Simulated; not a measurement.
**TiAs: the effect of Hubbard term**

Crystal: TiAs.

```
As Ti
1.0
     3.68019    0.00000    0.00000
    -1.84009    3.18714    0.00000
     0.00000    0.00000    6.02367
As Ti
2 2
Direct
  0.33333 0.66667 0.25000
  0.66667 0.33333 0.75000
  0.00000 0.00000 0.00000
  0.00000 0.00000 0.50000
```

The cell is a database's computed one.

Alike in all runs:

```yaml
Program: an electronic-structure code
Task: band structure
Functional: PBEsol
Potentials_or_basis: built-in PAW
Cutoff: "420 eV (not typed: the program's choice for these potentials)"
k_mesh: 8 × 8 × 5
Occupations: fermi-dirac, width 0.05 eV
Spin: no spin polarisation
Path: "[[\"G\", \"M\", \"K\", \"G\", \"A\", \"L\", \"H\", \"A\"], [\"L\", \"M\"], [\"K\", \"H\"]]"
Points_for_each_segment_of_the_path: 14
Hubbard_projectors: ortho-atomic (the default)
Double_counting: fll (the default)
```

| Hubbard term | pressure (GPa) |
| --- | --- |
| none | -3.5 |
| Ti d U = 1 eV | -2.6 |
| Ti d U = 2 eV | -1.6 |
| Ti d U = 3 eV | -0.3 |
| Ti d U = 4 eV | 1.5 |
| Ti d U = 5 eV | ? |
| Ti d U = 6 eV | 6.2 |
| Ti d U = 8 eV | 11.2 |

Q: What does the run with Hubbard term Ti d U = 5 eV give?

A: Pressure 3.7 GPa.

Worked out: A parabola through the other rows of the pressure, of slope 2.15 GPa per eV there, gives 3.6 GPa, against the run's 3.7.

Caveats: the PAW data sets come from PBE, with cores solved anew for the run's functional, which leaves a small shift of forces and pressure; U without spin polarisation on a metal has little footing (some runs); the U is typed as a test and isn't derived for this compound (some runs).

Wall-clock times with 4 atoms in the input: PBEsol+U band structure (7 runs), 8.9 to 12 s each; PBEsol band structure, 9.9 s. They ran on 2 threads of Arm Neoverse V1. Launch command: `dft run input.yaml --threads 2 --pin off --max-ram 5632MiB --backend cpu --events-out ev --progress --plain --runs-dir out`. The times give a sense of scale, and aren't a controlled comparison. The hosts were shared, and the program was a development build.
